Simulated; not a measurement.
# Relaxing InGaP2

Computed with an electronic-structure code, DFT PBEsol, scalar-relativistic, plane waves, PAW. (420 eV cutoff, 8×8×6 k-mesh, Gaussian smearing of 0.02 eV, no spin polarisation)

What was changed in InGaAs2: As → P on all its sites, cell and atoms relaxed.

Command:

```bash
dft run input.yaml --threads 1 --pin off --max-ram 2560MiB --backend cpu --events-out ev --progress --plain --runs-dir out
```

Input:

```yaml
crystal:
  lattice:
    - [4.0114095873, 0.0, 0.0]
    - [0.0, 4.0114095873, 0.0]
    - [0.0, 0.0, 5.7149346319]
  atoms:
    - { symbol: In, position: [0.0, 0.0, 0.5] }
    - { symbol: Ga, position: [0.5, 0.5, 0.0] }
    - { symbol: P, position: [0.5, 0.0, 0.7697097067] }
    - { symbol: P, position: [0.0, 0.5, 0.2302902933] }
basis:
  ecutwfc: 420
kpoints:
  mp_grid: { grid: [8, 8, 6] }
hamiltonian:
  xc: pbesol
scf:
  occupations: { method: gaussian, width: 0.02 }
output:
  forces: true
  stress: true
  eigenvalues: true
relax:
  adjacent_minimum: "off"
  f_tol: 0.01
  max_steps: 60
  cell: { stress_tol: 0.1 }
```

F is the free energy. Steps run on the plane waves of an earlier cell, but the last one, and at times one on the way, on a freshly chosen basis, so a repeated geometry can differ a little in energy.

Steps:

```
step F − F(1) (eV) largest force component (eV/Å) V (Å³/atom) P (GPa)
   1         0.0000                           0.085       22.990    -1.07
   2        -0.0054                           0.045       22.689    -0.13
   3        -0.0057                           0.010       22.644    -0.01
   4        -0.0057                           0.000       22.643     0.00
   5        -0.0054                           0.000       22.643     0.00
```

Relaxed structure:

```xyz
4
Lattice="3.9894 0.0000 0.0000 0.0000 3.9894 0.0000 0.0000 0.0000 5.6910" Properties=species:S:1:pos:R:3 pbc="T T T"
In    0.0000    0.0000    2.8455
Ga    1.9947    1.9947    0.0000
P     1.9947    0.0000    4.3884
P     0.0000    1.9947    1.3026
```

It takes space group P-4m2 (No. 115, tetragonal). Conventional cell: a = 3.989 Å, b = 3.989 Å, c = 5.691 Å, α = 90.00°, β = 90.00°, γ = 90.00°. Around In (site symmetry -4m2) lie 4 P at 2.52 Å. Ga (site symmetry -4m2) is surrounded by 4 P at 2.38 Å. P (site symmetry 2mm) is surrounded by 2 Ga at 2.38 Å and 2 In at 2.52 Å.

The run converged. It took 70 s on 1 thread of Arm Neoverse V1, with other jobs on the host, peak memory 0.4 GiB.